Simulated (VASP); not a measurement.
A run of VASP 6.6.1 is set up as follows.

Contents of INCAR:

```
ALGO = Fast
EDIFF = 1E-6
ENCUT = 520
GGA = PE
ISIF = 2
ISMEAR = 0
LASPH = True
LCHARG = False
LREAL = False
LWAVE = False
NBANDS = 16
NELM = 60
PREC = Accurate
SIGMA = 0.05
```

File KPOINTS:

```
k-points
0
Gamma
  8 8 8
```

POSCAR

```
LaSe
1.0
    0.0000000000      3.0300000000      3.0300000000
    3.0300000000      0.0000000000      3.0300000000
    3.0300000000      3.0300000000      0.0000000000
La Se
1 1
Direct
    0.0000000000      0.0000000000      0.0000000000
    0.5000000000      0.5000000000      0.5000000000
```

Potentials or basis: VASP PAW PBE potentials, release 64 (La, Se).

The run is started by

```bash
$ cat potpaw_PBE.64/La/POTCAR potpaw_PBE.64/Se/POTCAR > POTCAR
$ mpirun -np 1 vasp_std > vasp.out
```

Problem. What does it give for the pressure?

Solution. 1.6 GPa.

Problem. Predict the band gap on the k mesh.

Solution. None (metal or under the smearing width).

Spin-orbit coupling is left out, which matters for the levels of La.

The PBE single point behind this (2 atoms in its input) took 28 s (wall time) on one MPI rank of Intel Xeon Platinum 8559C (Emerald Rapids). The host was shared with other jobs, which can slow a run.
